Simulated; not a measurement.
Calculated B-11 NMR of the central transition for BHO2

Cell: a COD entry, ions relaxed with PBE at fixed cell.

Space group P2_1/c (No. 14); a = 6.7730, b = 8.8420, c = 7.1270 Å, β = 93.21°.

```
site  Wyckoff  site symmetry       x       y       z
  B1       4e              1  0.8282  0.0436  0.2297
  B5       4e              1  0.9744  0.7885  0.2602
  B9       4e              1  0.6664  0.8375  0.3984
 H13       4e              1  0.6285  0.1384  0.0124
 H17       4e              1  0.8197  0.0482  0.9269
 H21       4e              1  0.4327  0.8711  0.5466
 O25       4e              1  0.9930  0.9394  0.2140
 O29       4e              1  0.8107  0.7369  0.3500
 O33       4e              1  0.6792  0.9879  0.3535
 O37       4e              1  0.8790  0.1945  0.2872
 O41       4e              1  0.7223  0.0495  0.0291
 O45       4e              1  0.5124  0.7855  0.4980
```

One atom of each set is listed.

The numbers come from a DFT calculation (PBE, plane waves and PAW, scalar-relativistic, 420 eV cutoff, Γ-centred 4×3×3 k-points, Fermi–Dirac smearing 0.02 eV).

B-11 has I = 3/2 and Q = 40.59 mb (Pyykkö 2018); at 21.1 T its Larmor frequency is ν₀ = 288.3 MHz. Only the quadrupole interaction is simulated: positions count from each site's isotropic chemical shift, and J coupling is left out, as are shift anisotropy and dipolar coupling, which fast spinning averages.

Task: Give C_Q, η, the quadrupolar product P_Q = |C_Q|(1 + η²/3)^½, the second-order isotropic shift and the breadth of the pattern (fast magic-angle spinning) for each B site.

Result: 

| site | first shell | C_Q (MHz) | η | P_Q (MHz) | δ_QIS (ppm) | breadth (kHz) |
| --- | --- | --- | --- | --- | --- | --- |
| B1 | 4 O at 1.43–1.56 Å | 0.719 | 0.66 | 0.771 | -0.179 | 0.119 |
| B5 | 3 O at 1.35–1.39 Å | 2.33 | 0.25 | 2.35 | -1.66 | 1.09 |
| B9 | 3 O at 1.37–1.38 Å | 2.36 | 0.15 | 2.37 | -1.68 | 1.08 |

δ_QIS = −(ν_Q²/30ν₀²)[I(I+1) − 3/4](1 + η²/3) × 10⁶ ppm with ν_Q = 3|C_Q|/[2I(2I−1)]; it falls as 1/B₀² in ppm, and the breadth as 1/B₀ in kHz.

At B5 and B9 V_zz stands upright on the plane through its three neighbours (within 2°) in each case.

The entry's hydrogen positions were far off; the other atoms hardly move on relaxation.

Timing: the run behind this (48 atoms in its input) took 6.5 min of wall time on one thread of AMD EPYC 7R43 (Zen 3), with a peak memory of 1.3 GiB. The command was `dft run input.yaml --threads 1 --pin off --max-ram 3072MiB --backend cpu --events-out ev --progress --plain --runs-dir out`. The host was shared, and the program was a development build.
